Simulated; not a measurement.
MnSe: the effect of Hubbard term

Crystal: MnSe.

```
Se Mn
1.0
     0.00000    2.73429    2.73429
     2.73429    0.00000    2.73429
     2.73429    2.73429    0.00000
Se Mn
1 1
Direct
  0.50000 0.50000 0.50000
  0.00000 0.00000 0.00000
```

The cell is a database's computed one.

Alike in all runs:

| Quantity | Value |
| --- | --- |
| Program | unnamed code |
| Task | band structure |
| Functional | PBEsol |
| Potentials or basis | built-in PAW |
| Cutoff | 420 eV |
| Density cutoff | 1680 eV |
| k mesh | 8 × 8 × 8 |
| Occupations | fermi-dirac, width 0.05 eV |
| Spin | collinear spin, ferromagnetic start |
| Starting moments | [0.0, 4.0] μB |
| Path | [["G", "X", "W", "K", "G", "L", "U", "W", "L", "K"], ["U", "X"]] |
| Points for each segment of the path | 14 |
| Hubbard projectors | ortho-atomic (the default) |
| Double counting | fll (the default) |

One run gave: gap on the mesh 0.19 eV; pressure 1.9 GPa. Which Hubbard term did it use?
A. Mn d U = 6 eV
B. Mn d U = 1 eV
C. Mn d U = 8 eV
D. Mn d U = 2 eV
E. none

A.

```csv
Hubbard term,gap on the mesh (eV),pressure (GPa)
none,none,-6.2
Mn d U = 1 eV,none,-3.3
Mn d U = 2 eV,none,-1.5
Mn d U = 3 eV,none,-0.5
Mn d U = 4 eV,0.12,0.3
Mn d U = 5 eV,0.16,1.1
Mn d U = 6 eV,0.19,1.9
Mn d U = 8 eV,0.23,3.3
```

Caveats: a cell with one magnetic atom can't hold antiferromagnetic order, which such compounds often take; the PAW data sets come from PBE, with cores solved anew for the run's functional, which leaves a small shift of forces and pressure; the magnetic or orbital state may not be the lowest (some runs); semilocal functionals often make such compounds metallic where correlation or magnetic order opens a gap, which also shifts bond lengths (some runs).

A k mesh can miss the band edges.

A gap of «none» marks a metal or a gap under the smearing width.

Not every run made on this cell is shown here.

Wall times with 2 atoms in the input: PBEsol+U band structure (7 runs), 6.4 to 8.1 s each; PBEsol band structure, 7.5 s. They ran on 2 threads of Arm Neoverse V1. Launch command: `dft run input.yaml --threads 2 --pin off --max-ram 5632MiB --backend cpu --events-out ev --progress --plain --runs-dir out`. The times give a sense of scale, and aren't a controlled comparison. The hosts were shared with other jobs. The program was a development build.
